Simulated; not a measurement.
**ZnSe with Cl replacing Se — gradients around a point defect**

Defect: Cl replacing Se, cell charge +1, 54 atoms; a supercell of ZnSe (zinc blende type, F-43m) built from an entry of the Crystallography Open Database (COD), with all atoms left at the host's positions.

Space group F-43m (No. 216); a = 17.0028 Å.

```
site  Wyckoff  site symmetry       x       y       z
 Zn1      16e            .3m  0.4167  0.0833  0.4167
 Zn3      24g           2.mm  0.7500  0.0833  0.7500
 Zn5      48h            ..m  0.7500  0.9167  0.5833
Zn14       4d           -43m  0.7500  0.7500  0.7500
Zn18      16e            .3m  0.0833  0.5833  0.9167
  Cl       4a           -43m  0.5000  0.0000  0.5000
Se29      48h            ..m  0.6667  0.0000  0.6667
Se32      16e            .3m  0.8333  0.8333  0.6667
Se36      16e            .3m  0.1667  0.6667  0.8333
Se42      24f           2.mm  0.0000  0.6667  0.0000
```

One atom of each set is listed; the run and its k-mesh use a cell of 54 atoms with edges of 12.02, 12.02, 12.02 Å.

Level of theory: DFT, PBE, plane waves and PAW, scalar-relativistic, 420 eV cutoff, Γ-centred 2×2×2 k-points, Fermi–Dirac smearing 0.01 eV, cell charge +1.

Conventions: |V_zz| ≥ |V_yy| ≥ |V_xx|, η = (V_xx − V_yy)/V_zz, C_Q = eQV_zz/h.

Moments used: Q(35Cl) = -81.12 mb; Q(67Zn) = 122.0 mb. A dash for C_Q marks nuclei without such a moment.

(1) List the sites by distance from the defect with their parameters.

Results:

(1) The run is not spin-polarised.

```tsv
site	atoms alike	distance (Å)	V_zz (10²¹ V/m²)	η	C_Q (MHz)
Cl	1	0.00	0.00	–	0
Zn1	4	2.45	6.41	0.00	18.9
Se29	12	4.01	4.61	0.12	–
Zn5	12	4.70	-0.32	0.91	-0.930
Se42	6	5.67	-0.38	0.30	–
Zn3	6	6.18	-0.60	0.28	-1.78
Se36	4	6.94	-0.98	0.00	–
Se32	4	6.94	-0.83	0.00	–
Zn18	4	7.36	0.055	0.00	0.162
Zn14	1	7.36	0.00	–	0
```

In the pure host every site is cubic and has no gradient, so all of these come from the defect and its images.

The impurity has 4 Zn at 2.45 Å.

The defect repeats with the cell of 54 atoms, so it feels its images. Zn3, Se36, Se32, Zn18 and Zn14 lie about as near to a second image as to the first, so V_zz and η there (zeros too) aren't those beside a lone defect. A uniform background compensates the cell's charge. The neighbours have not yet relaxed around the defect (largest force 0.86 eV/Å), and relaxing can change the values around it severalfold. Where η is near 1 the sign of V_zz means little.

Hardware: 4 threads of Arm Neoverse V1 (aarch64; 8 cores open to the job, memory cap 8.0 GiB, no GPU), a shared host with a load of 0.4 a core. Wall time 90 s, CPU time 5.8 min, peak memory 5.8 GiB.
